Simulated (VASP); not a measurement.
# ScAl (Pm-3m) in VASP: further runs

One crystal, ScAl, is run at these levels: PBE; tasks: single point.

Everything below comes from runs of VASP 6.6.1. Logs are shortened: lines on timing, memory, paths and dates and some standing lists are left out, and cuts for length are marked.

**1. Starting point**

Symmetry: Pm-3m, No. 221, cubic system. Conventional cell: a = 3.336 Å, b = 3.336 Å, c = 3.336 Å, α = 90.00°, β = 90.00°, γ = 90.00°. Around Sc (site symmetry m-3m) lie 8 Al at 2.89 Å. Around Al (site symmetry m-3m) lie 8 Sc at 2.89 Å.

The cell comes from a database or a generator and needn't be the stable form of this composition.

**2. Single point, PBE**

INCAR reads:

```
SYSTEM = ScAl
PREC = Accurate
ENCUT = 520
EDIFF = 1E-6
ISMEAR = 1
SIGMA = 0.05
LREAL = .False.
LASPH = .True.
NELM = 100
ALGO = Fast
ISIF = 2
LWAVE = .False.
LCHARG = .False.
GGA = PE
NBANDS = 14
```

KPOINTS reads:

```
regular mesh
0
Gamma
  15 15 15
  0 0 0
```

POSCAR reads:

```
ScAl
1.0
    3.3363027133      0.0000000000      0.0000000000
    0.0000000000      3.3363027133      0.0000000000
    0.0000000000      0.0000000000      3.3363027133
Sc Al
1 1
Direct
    0.5000000000      0.5000000000      0.5000000000
    0.0000000000      0.0000000000      0.0000000000
```

Potentials or basis: VASP PAW PBE potentials, release 64 (Sc_sv, Al).

Started as:

```
$ cat potpaw_PBE.64/Sc_sv/POTCAR potpaw_PBE.64/Al/POTCAR > POTCAR
$ mpirun -np 1 vasp_std > vasp.out
```

OUTCAR:

```text
SYSTEM = ScAl
   PREC = Accurate
   ENCUT = 520
   EDIFF = 1E-6
   ISMEAR = 1
   LREAL = .False.
   LASPH = .True.
   NELM = 100
   ISIF = 2
   GGA = PE

 ion  position               nearest neighbor table
   1  0.500  0.500  0.500-   2 2.89   2 2.89   2 2.89   2 2.89   2 2.89   2 2.89   2 2.89   2 2.89

   2  0.000  0.000  0.000-   1 2.89   1 2.89   1 2.89   1 2.89   1 2.89   1 2.89   1 2.89   1 2.89

  LATTYP: Found a simple cubic cell.
 ALAT       =     3.3363027133

  Lattice vectors:

 A1 = (   3.3363027133,   0.0000000000,   0.0000000000)
 A2 = (   0.0000000000,   3.3363027133,   0.0000000000)
 A3 = (   0.0000000000,   0.0000000000,   3.3363027133)

Analysis of symmetry for initial positions (statically):
=====================================================================
 Subroutine PRICEL returns:
 Original cell was already a primitive cell.

 Routine SETGRP: Setting up the symmetry group for a
 simple cubic supercell.

 Subroutine GETGRP returns: Found 48 space group operations
 (whereof 48 operations were pure point group operations)
 out of a pool of 48 trial point group operations.

The static configuration has the point symmetry O_h .

Analysis of symmetry for dynamics (positions and initial velocities):
=====================================================================
 Subroutine PRICEL returns:
 Original cell was already a primitive cell.

 Routine SETGRP: Setting up the symmetry group for a
 simple cubic supercell.

 Subroutine GETGRP returns: Found 48 space group operations
 (whereof 48 operations were pure point group operations)
 out of a pool of 48 trial point group operations.

The dynamic configuration has the point symmetry O_h .

 Subroutine INISYM returns: Found 48 space group operations
 (whereof 48 operations are pure point group operations),
 and found     1 'primitive' translations

----------------------------------------------------------------------------------------

                                     Primitive cell

  volume of cell :      37.1361

  direct lattice vectors                    reciprocal lattice vectors
     3.336302713  0.000000000  0.000000000     0.299732994  0.000000000  0.000000000
     0.000000000  3.336302713  0.000000000     0.000000000  0.299732994  0.000000000
     0.000000000  0.000000000  3.336302713     0.000000000  0.000000000  0.299732994

  length of vectors
     3.336302713  3.336302713  3.336302713     0.299732994  0.299732994  0.299732994

  position of ions in fractional coordinates (direct lattice)
     0.500000000  0.500000000  0.500000000
     0.000000000  0.000000000  0.000000000

  ion indices of the primitive-cell ions
   primitive index   ion index
                 1           1
                 2           2

----------------------------------------------------------------------------------------

 KPOINTS: regular mesh

Automatic generation of k-mesh.
 Grid dimensions read from file:
 generate k-points for:   15   15   15

 Generating k-lattice:

  Cartesian coordinates                     Fractional coordinates (reciprocal lattice)
     0.019982200  0.000000000  0.000000000     0.066666667  0.000000000  0.000000000
     0.000000000  0.019982200  0.000000000     0.000000000  0.066666667  0.000000000
     0.000000000  0.000000000  0.019982200     0.000000000  0.000000000  0.066666667

  Length of vectors
     0.019982200  0.019982200  0.019982200

  Shift w.r.t. Gamma in fractional coordinates (k-lattice)
     0.000000000  0.000000000  0.000000000

 Subroutine IBZKPT returns following result:
 ===========================================

 Found    120 irreducible k-points:

 Following reciprocal coordinates:
            Coordinates               Weight
  0.000000  0.000000  0.000000      1.000000
  0.066667  0.000000  0.000000      6.000000
  0.133333  0.000000  0.000000      6.000000
  0.200000  0.000000  0.000000      6.000000
  0.266667  0.000000  0.000000      6.000000
  0.333333  0.000000  0.000000      6.000000
[... 16 lines left out ...]
  0.266667  0.200000  0.000000     24.000000
  0.333333  0.200000  0.000000     24.000000
 [... further k-points ...]
   k-points           NKPTS =    120   k-points in BZ     NKDIM =    120   number of bands    NBANDS=     14
   number of dos      NEDOS =    301   number of ions     NIONS =      2
   total plane-waves  NPLWV =  21952
   dimension x,y,z NGX =    28 NGY =   28 NGZ =   28
   dimension x,y,z NGXF=    56 NGYF=   56 NGZF=   56
   ions per type =               1   1
   NGX,Y,Z   is equivalent  to a cutoff of  13.95, 13.95, 13.95 a.u.
   NGXF,Y,Z  is equivalent  to a cutoff of  27.90, 27.90, 27.90 a.u.
 SYSTEM =  ScAl
   PREC   = accura    normal or accurate (medium, high low for compatibility)
   ISTART =      0    job   : 0-new  1-cont  2-samecut
   ICHARG =      2    charge: 1-file 2-atom 10-const
   ISPIN  =      1    spin polarized calculation?
   LNONCOLLINEAR =      F non collinear calculations
   LSORBIT =      F    spin-orbit coupling
   LASPH  =      T    aspherical Exc in radial PAW
   ENCUT  =  520.0 eV  38.22 Ry    6.18 a.u.   6.20  6.20  6.20*2*pi/ulx,y,z
   NELM   =    100;   NELMIN=  2; NELMDL= -5     # of ELM steps
   EDIFF  = 0.1E-05   stopping-criterion for ELM
   LREAL  =      F    real-space projection
   EDIFFG = 0.1E-04   stopping-criterion for IOM
   NSW    =      0    number of steps for IOM
   IBRION =     -1    ionic relax: 0-MD 1-quasi-New 2-CG
   NFREE  =      0    steps in history (QN), initial steepest desc. (CG)
   ISIF   =      2    stress and relaxation
   ISYM   =      2    0-nonsym 1-usesym 2-fastsym
   POTIM  = 0.5000    time-step for ionic-motion
   TEBEG  =    0.0;   TEEND  =   0.0 temperature during run
   PSTRESS=    0.0 pullay stress
   NELECT =      14.0000    total number of electrons
   NUPDOWN=      -1.0000    fix difference up-down
   EMIN   =  10.00;   EMAX   =-10.00  energy-range for DOS
   EFERMI =   0.00;   METHOD = LEGACY
   ISMEAR =     1;   SIGMA  =   0.05  broadening in eV -4-tet -1-fermi 0-gaus
   EFERMI_NEDOS =   21; number of points for ismear=-14 and -15
   IALGO  =     68    algorithm
   IMIX   =      4    mixing-type and parameters
     AMIX     =   0.40;   BMIX     =  1.00
     AMIX_MAG =   1.60;   BMIX_MAG =  1.00
  volume/ion in A,a.u.               =      18.57       125.30
  Fermi-wavevector in a.u.,A,eV,Ry     =   1.182639  2.234863 19.029573  1.398634
  Thomas-Fermi vector in A             =   2.318889
   LORBIT       =      0    0 simple, 1 ext, 2 COOP (PROOUT), +10 PAW based schemes
   GGA     = PE    functional components
   LHFCALC =     F    Hartree Fock is set to
   AEXX    =    0.0000 exact exchange contribution
   IVDW    =     0    specifies the selected vdW correction
   LEPSILON=     F    determine dielectric tensor
   LRPA    =     F    only Hartree local field effects (RPA)
 non-spin polarized calculation
 RMM-DIIS sequential band-by-band and
 Methfessel and Paxton  Order N= 1 SIGMA  =   0.05
  energy-cutoff  :      520.00
  volume of cell :       37.14
 maximum number of plane-waves:      1021
 NGX is ok and might be reduce to    28
   NGX = 13   NGY = 13   NGZ = 13

 number of electron      14.0000002 magnetization

 Free energy of the ion-electron system (eV)
  ---------------------------------------------------
  ext. energy  EPLUGINS =         0.00000000
  ---------------------------------------------------
  free energy    TOTEN  =       -10.87445895 eV

  energy without entropy =      -10.87465142  energy(sigma->0) =      -10.87452311

 E-fermi :   6.2916     XC(G=0): -10.4328

 val. band max:        6.2802328895   @ k =   0.4000   0.1333   0.0000
 cond. band min:       6.3397986489   @ k =   0.4000   0.4000   0.0000
 fundamental gap:      0.0595657595
 Fermi energy:         6.2916097614

 k-point     1 :       0.0000    0.0000    0.0000
  band No.  band energies     occupation
      1     -43.0658      2.00000
      2     -21.6497      2.00000
      3     -21.6497      2.00000
      4     -21.6497      2.00000
      5      -2.2883      2.00000
      6       5.5843      2.00000
      7       5.5843      2.00000
      8       9.1005      0.00000
      9       9.1005      0.00000
     10       9.1005      0.00000
     11      10.1638      0.00000
     12      10.1638      0.00000
     13      10.1638      0.00000
     14      15.0462      0.00000

 k-point     2 :       0.0667    0.0000    0.0000
  band No.  band energies     occupation
      1     -43.0651      2.00000
      2     -21.6585      2.00000
      3     -21.6490      2.00000
      4     -21.6490      2.00000
      5      -2.2228      2.00000
      6       5.5236      2.00000
      7       5.6180      2.00000
      8       8.8661      0.00000
      9       8.8661      0.00000
     10       9.1105      0.00000
     11       9.9688      0.00000
     12      10.4411      0.00000
     13      10.4411      0.00000
     14      14.9275      0.00000

 k-point     3 :       0.1333    0.0000    0.0000
  band No.  band energies     occupation
      1     -43.0630      2.00000
      2     -21.6832      2.00000
      3     -21.6467      2.00000
      4     -21.6467      2.00000
      5      -2.0284      2.00000
      6       5.3012      2.00000
      7       5.7163      2.00000
      8       8.4485      0.00000
      9       8.4485      0.00000
     10       9.1388      0.00000
     11       9.6027      0.00000
     12      10.9897      0.00000
     13      10.9897      0.00000
     14      14.5906      0.00000
[... 324 lines left out ...]
 k-point    23 :       0.2667    0.2000    0.0000
  band No.  band energies     occupation
      1     -43.0508      2.00000
      2     -21.7525      2.00000
      3     -21.7069      2.00000
      4     -21.6336      2.00000
      5      -0.7667      2.00000
      6       4.5084      2.00000
      7       5.3841      2.00000
      8       7.1636     -0.00000
      9       7.7983      0.00000
     10       8.5951      0.00000
     11       9.9151      0.00000
     12      11.0031      0.00000
     13      13.1683      0.00000
     14      14.0225      0.00000

 k-point    24 :       0.3333    0.2000    0.0000
  band No.  band energies     occupation
      1     -43.0475      2.00000
      2     -21.7908      2.00000
      3     -21.7026      2.00000
      4     -21.6301      2.00000
      5      -0.2765      2.00000
      6       3.7358      2.00000
      7       5.6263      2.00000
      8       7.0366     -0.00000
      9       7.5945      0.00000
     10       8.6301      0.00000
     11       9.9346      0.00000
     12      11.4047      0.00000
     13      13.6701      0.00000
     14      13.6942      0.00000

 [... further k-points ...]

------------------------ aborting loop because EDIFF is reached ----------------------------------------

  FORCE on cell =-STRESS in cart. coord.  units (eV):
  Direction    XX          YY          ZZ          XY          YZ          ZX
  --------------------------------------------------------------------------------------
  -------------------------------------------------------------------------------------
  Total        0.7562519      0.7562519      0.7562519     -0.0000000     -0.0000000      0.0000000
  in kB       32.6272681     32.6272681     32.6272681     -0.0000000     -0.0000000      0.0000000
  external PRESSURE =      32.6272681 kB  Pullay stress =       0.0000000 kB

 VOLUME and BASIS-vectors are now :
 -----------------------------------------------------------------------------
  energy-cutoff  :      520.00
  volume of cell :       37.14
      direct lattice vectors                 reciprocal lattice vectors
     3.336302713  0.000000000  0.000000000     0.299732994  0.000000000  0.000000000
     0.000000000  3.336302713  0.000000000     0.000000000  0.299732994  0.000000000
     0.000000000  0.000000000  3.336302713     0.000000000  0.000000000  0.299732994

 POSITION                                       TOTAL-FORCE (eV/Angst)
 -----------------------------------------------------------------------------------
      1.66815      1.66815      1.66815         0.000000      0.000000      0.000000
      0.00000      0.00000      0.00000         0.000000      0.000000      0.000000
 -----------------------------------------------------------------------------------
    total drift:                                0.000000      0.000000      0.000000

  FREE ENERGIE OF THE ION-ELECTRON SYSTEM (eV)
  ---------------------------------------------------
  free  energy   TOTEN  =       -10.8744589480 eV

  energy  without entropy=      -10.8746514199  energy(sigma->0) =      -10.87452311
```

It took 30 s on 1 thread of Intel Xeon 6975P-C (Granite Rapids), shared host; peak memory 0.19 GiB.

What came out:

- Free energy: -10.8745 eV
- Pressure: 3.3 GPa
- Band gap on the k mesh: none (metal or under the smearing width)

**3. Single point, PBE**

This run uses another cell than the first one, of 17.99 Å³/atom, 0.969 times its volume.

INCAR reads:

```
SYSTEM = ScAl
PREC     = Accurate       ! precision mode
ENCUT    = 520            ! plane-wave cutoff, eV
EDIFF    = 1E-7           ! SCF threshold, eV
ISMEAR   = 1              ! smearing method
SIGMA    = 0.05           ! smearing width, eV
LREAL    = .FALSE.        ! projectors in reciprocal space
LASPH    = .TRUE.         ! aspherical terms in the spheres
NELM     = 100            ! most SCF steps
ALGO     = Normal         ! electronic algorithm
ISIF     = 2              ! what is computed and relaxed
LWAVE    = .FALSE.        ! write WAVECAR
LCHARG   = .FALSE.        ! write CHGCAR
GGA      = PE             ! functional
NBANDS   = 14             ! bands
```

KPOINTS reads:

```
regular mesh
0
G
  15 15 15
  0 0 0
```

POSCAR reads:

```
ScAl
1.0
    3.3015470325      0.0000000000      0.0000000000
    0.0000000000      3.3015470325      0.0000000000
    0.0000000000      0.0000000000      3.3015470325
Sc Al
1 1
Direct
    0.5000000000      0.5000000000      0.5000000000
    0.0000000000      0.0000000000      0.0000000000
```

Potentials or basis: VASP PAW PBE potentials, release 64 (Sc_sv, Al).

Started as:

```
$ cat potpaw_PBE.64/Sc_sv/POTCAR potpaw_PBE.64/Al/POTCAR > POTCAR
$ mpirun -np 1 vasp_std > vasp.out
```

Wall time 26 s (1 thread of Intel Xeon 6975P-C (Granite Rapids), shared host); peak memory 0.2 GiB.

It converged, with:

```
Free energy            : -10.8406 eV
Pressure               : 6.1 GPa
Band gap on the k mesh : none (metal or under the smearing width)
```

Levels at points of the mesh, in eV from the Fermi level:
```tsv
k point	band 5	band 6	band 7	band 8	band 9	band 10
(0.00, 0.00, 0.00)	-8.72	-0.78	-0.78	2.89	2.89	2.89
```
